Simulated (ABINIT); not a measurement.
A run of ABINIT 10.8.3 (patched build):

File run.abi:

```
# Datasets
ndtset 3

# Pseudopotentials
pp_dirpath "./"
pseudos "Sn.upf, S.upf"

# Structure
acell 6.8767133675 6.8767133676 11.0889128993
rprim
     1.0000000000     0.0000000000     0.0000000000
    -0.5000000000     0.8660254038     0.0000000000
     0.0000000000     0.0000000000     1.0000000000
ntypat 2
znucl 50 16
natom 3
typat 1 2 2
xred
            0.0            0.0            0.0
            2/3            1/3            3/4
            1/3            2/3            1/4

# Plane-wave basis
ecut 870.764360 eV

# k points
ngkpt 6 6 4
nshiftk 1
shiftk 0.0 0.0 0.5

# Exchange and correlation
ixc -116133

# Bands and occupations
nband 13
occopt 1

# SCF cycle
nstep 80
diemac 6.0

# Output
prteig 0
prtebands 0
prtwf 0
prtden 0
prtpot 0

# Dataset 1: ground state
kptopt1 1
tolvrs1 1.0e-15
prtwf1 1

# Dataset 2: derivatives of the wave functions by k
iscf2 -3
rfelfd2 2
rfdir2 1 1 1
getwfk2 1
kptopt2 2
nqpt2 1
qpt2 0.0 0.0 0.0
tolwfr2 1.0e-18
prtwf2 1

# Dataset 3: response at q = 0 to electric field
rfelfd3 3
rfdir3 1 1 1
getwfk3 1
getddk3 2
kptopt3 2
nqpt3 1
qpt3 0.0 0.0 0.0
tolvrs3 1.0e-8
```

File mrgddb.in:

```
merged_DDB
SnS2
2
runo_DS1_DDB
runo_DS3_DDB
```

File anaddb.abi:

```
ddb_filepath "merged_DDB"
output_file "anaddb.abo"
outdata_prefix "ana"
asr 1
chneut 1
dipdip 1
dieflag 2
enunit 0
```

Potentials or basis: PseudoDojo NC SR PBEsol v0.4.1 standard.

Launch:

```bash
$ abinit run.abi > log 2>&1
$ mrgddb < mrgddb.in > mrgddb.log 2>&1
$ anaddb anaddb.abi > anaddb.log 2>&1
```

Hardware: 1 thread of Arm Neoverse V2, on a shared host.

Estimate the wall time of this run.

Run time: 11 min on 1 thread of Arm Neoverse V2, with other jobs on the host, peak memory 0.26 GiB. Counts: scf iterations 92, mpi ranks 1, k points 20, bands 13, plane waves 3958.
